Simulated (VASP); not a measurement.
Runs of VASP 6.6.1 on TiGa. The structure is tetragonal, space group P4/mmm (No. 123). Conventional cell: a = 2.796 Å, b = 2.796 Å, c = 3.953 Å, α = 90.00°, β = 90.00°, γ = 90.00°. Ga (site symmetry 4/mmm) is surrounded by 8 Ti at 2.80 Å and 4 Ga at 2.80 Å. Around Ti (site symmetry 4/mmm) lie 8 Ga at 2.80 Å and 4 Ti at 2.80 Å. The cell comes from a database or a generator and needn't be the stable form of this composition.

```tsv
task	level	potentials or basis	cell	k mesh	cutoff (eV)	smearing	grid for exact exchange (PRECFOCK)	mesh quality	gap on the mesh (eV)	pressure (GPa)
single point	PBEsol	VASP PAW PBE potentials, release 64 (Ga, Ti)	as given	9 × 9 × 7	500	gaussian 0.02 eV	-	not flagged	none	(a)
electrostatic potential	PBE+ULG	VASP PAW PBE potentials, release 54 (Ga, Ti)	cell strained at random at fixed volume	9 × 9 × 7	500	fermi-dirac 0.1 eV	-	not flagged	none	0.4
atomic charges	HSE03+D3(BJ)	VASP PAW PBE potentials, release 64 (Ga_d, Ti_pv)	as given	5 × 5 × 4	520	methfessel-paxton 0.2 eV	Fast	coarse	none	-18.5
electron localisation function	LDA	VASP PAW LDA potentials, release 64 (Ga_d, Ti_sv)	as given	9 × 9 × 7	520	gaussian 0.1 eV	-	not flagged	none	-6.8
```

Alike in all rows: no spin polarisation.

**Question.** Fill in the values left out.

**Answer.** (a) -2.7.

Caveats: some runs use coarse meshes; pairwise dispersion overbinds metals, which lowers pressure and volume (some runs); the PAW data sets were made with another functional, which shifts forces and pressure a little (some runs); atom-pairwise D2, TS and ULG terms overbind metals (some runs); so large a pressure means that the cell lies far from this level's equilibrium, or that cutoff or potentials fall short (some runs); the potentials were made for another functional, which shifts forces and pressure (some runs).

A k mesh can miss the band edges, and the runs leave out spin-orbit coupling on Ga.

A gap of «none» marks a metal or a gap under the smearing width.

The runs don't all hold the same shells in valence.

Run times: 4 timed runs behind this (inputs of 2 atoms) took 13 s to 6.9 min of wall time each, on one MPI rank of AMD EPYC 7R13 (Zen 3). For example: PBEsol single point, 13 s. Launch command of the longest: `mpirun -np 1 vasp_std > vasp.out`. The hosts were shared with other jobs.
